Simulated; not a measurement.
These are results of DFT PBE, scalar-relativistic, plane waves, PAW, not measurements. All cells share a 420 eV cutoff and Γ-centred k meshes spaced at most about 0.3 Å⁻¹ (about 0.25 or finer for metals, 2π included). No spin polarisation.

These are static total energies at zero pressure.

Compare these two cells of GaI3, each relaxed at this level.

A.

```
CELL_PARAMETERS angstrom
5.87553 0.00000 0.00000
0.00000 5.87553 0.00000
0.00000 0.00000 4.06706
ATOMIC_POSITIONS crystal
Ga 0.00000 0.00000 0.00000
I 0.00000 0.50000 0.50000
I 0.50000 0.00000 0.50000
I 0.50000 0.50000 0.00000
```

B.

```
CELL_PARAMETERS angstrom
10.31815 0.00000 0.00000
0.00000 6.93846 0.00000
-3.99473 0.00000 11.99633
ATOMIC_POSITIONS crystal
Ga 0.18783 0.98986 0.04770
Ga 0.81217 0.48986 0.45230
Ga 0.81217 0.01014 0.95230
Ga 0.18783 0.51014 0.54770
I 0.32411 0.19873 0.20656
I 0.67589 0.69873 0.29344
I 0.67589 0.80127 0.79344
I 0.32411 0.30127 0.70656
I 0.30839 0.76642 0.95295
I 0.69161 0.26642 0.54705
I 0.69161 0.23358 0.04705
I 0.30839 0.73358 0.45295
I 0.00500 0.20707 0.89184
I 0.99500 0.70707 0.60816
I 0.99500 0.79293 0.10816
I 0.00500 0.29293 0.39184
```

Task: Which is lower in energy, and by how much?

Result: B is lower, by 0.61 eV/atom. A has Ga and I ordered on bcc sites, space group P4/mmm (No. 123), 35.1 Å³/atom and no gap on its mesh; B has space group P2_1/c (No. 14), 53.7 Å³/atom and a gap of 2.38 eV. Counting I atoms around Ga (those within 1.25 times the shortest such distance or 1.15 times the sum of covalent radii; a plus sign parts nearer from farther groups; the shortest distance is added where it is long for a bond), A has Ga 8+4 from 3.6 Å and B has Ga 4. In A, Ga has 8 I at 3.57 Å, 2 Ga at 4.07 Å and 4 I at 4.15 Å; I on a site of symmetry mmm has 4 Ga at 3.57 Å, 4 I at 3.57 Å and 6 I at 4.07–4.15 Å; I on a site of symmetry 4/mmm is surrounded by 8 I at 3.57 Å, 2 I at 4.07 Å and 4 Ga at 4.15 Å. In B, Ga is surrounded by 2 I at 2.52 Å and 2 I at 2.71–2.72 Å; I on its first site has 1 Ga at 2.52 Å; around I on its second site lies 1 Ga at 2.52 Å; 1 more site not described. Origin: A, invented; B, reached from a cell as deposited in COD, among other starts.

Weakly bound directions are ill-defined at this level, which has no dispersion term (P2_1/c), and this can change margins and order among such cells. These runs have no spin–orbit coupling, which can matter for I. Kohn–Sham gaps at this level usually fall short of measured ones. The missing spin–orbit coupling can work the other way here. The zero gap of P4/mmm may come from the functional, which often closes small gaps. Cells relaxed within their symmetry can be saddle points.
